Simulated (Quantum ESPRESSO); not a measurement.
A calculation with Quantum ESPRESSO 7.5 of NbH2 (native input, structure typed inline):

The input pw.in:

```
&CONTROL
  calculation = 'scf'
  prefix = 'pwscf'
  outdir = './tmp'
  pseudo_dir = './pseudo'
  tprnfor = .true.
  tstress = .true.
  disk_io = 'nowf'
/
&SYSTEM
  ibrav = 0
  nat = 3
  ntyp = 2
  ecutwfc = 60
  ecutrho = 480
  nbnd = 13
  occupations = 'smearing'
  smearing = 'fd'
  degauss = 0.00367493
/
&ELECTRONS
  conv_thr = 6d-10
  electron_maxstep = 120
  mixing_beta = 0.5
/
ATOMIC_SPECIES
Nb    92.9064 Nb.pbe-spn-kjpaw_psl.0.3.0.UPF
H      1.0080 H.pbe-rrkjus_psl.1.0.0.UPF
CELL_PARAMETERS angstrom
   0.0000000000    2.2815000000    2.2815000000
   2.2815000000    0.0000000000    2.2815000000
   2.2815000000    2.2815000000    0.0000000000
ATOMIC_POSITIONS crystal
Nb     0.0000000000    0.0000000000    0.0000000000
H      0.7500000000    0.7500000000    0.7500000000
H      0.2500000000    0.2500000000    0.2500000000
K_POINTS automatic
10 10 10 0 0 0
```

Potentials or basis: SSSP 1.3 efficiency PBE.

Launch:

```sh
$ OMP_NUM_THREADS=1 pw.x -in pw.in > pw.out
```

Question: Write the same calculation in another form: ASE script, structure from a POSCAR.

Answer: As run:

run.py

```python
import numpy as np
from ase.calculators.espresso import Espresso, EspressoProfile
from ase.io import read

atoms = read('POSCAR')

input_data = {
    'control': {'calculation': 'scf', 'prefix': 'pwscf', 'outdir': './tmp', 'tprnfor': True, 'tstress': True, 'disk_io': 'nowf'},
    'system': {'ecutwfc': 60.0, 'ecutrho': 480.0, 'nbnd': 13, 'occupations': 'smearing', 'smearing': 'fd', 'degauss': 0.00367493},
    'electrons': {'conv_thr': 6e-10, 'electron_maxstep': 120, 'mixing_beta': 0.5},
}
pseudopotentials = {'Nb': 'Nb.pbe-spn-kjpaw_psl.0.3.0.UPF', 'H': 'H.pbe-rrkjus_psl.1.0.0.UPF'}
profile = EspressoProfile(command='pw.x', pseudo_dir='pseudo')
dft = Espresso(profile=profile, input_data=input_data, pseudopotentials=pseudopotentials, kpts=(10, 10, 10), koffset=(0, 0, 0))
atoms.calc = dft

print(f'energy {atoms.get_potential_energy():.8f} eV')
print('forces (eV/A)')
print(np.round(atoms.get_forces(), 6))
print('stress (eV/A^3, Voigt)')
print(np.round(atoms.get_stress(), 8))
print(f'Fermi level {dft.get_fermi_level():.4f} eV')
```

The input POSCAR:

```
NbH2
1.0
    0.0000000000      2.2815000000      2.2815000000
    2.2815000000      0.0000000000      2.2815000000
    2.2815000000      2.2815000000      0.0000000000
Nb H
1 2
Direct
    0.0000000000      0.0000000000      0.0000000000
    0.7500000000      0.7500000000      0.7500000000
    0.2500000000      0.2500000000      0.2500000000
```

Potentials or basis: SSSP 1.3 efficiency PBE.

Launch:

```console
$ OMP_NUM_THREADS=1 python run.py
```

Both were run:

|  | native input, structure typed inline | ASE script, structure from a POSCAR |
| --- | --- | --- |
| Pressure | -0.5 GPa | -0.5 GPa |
| Band gap on the k mesh | none (metal or under the smearing width) | none (metal or under the smearing width) |

Keys that steer only the numerical path or the files written may differ.

Two timed runs behind this (PBE single point; inputs of 3 atoms) took 11 s of wall time each, on one thread of Arm Neoverse V2. The hosts were shared with other jobs.
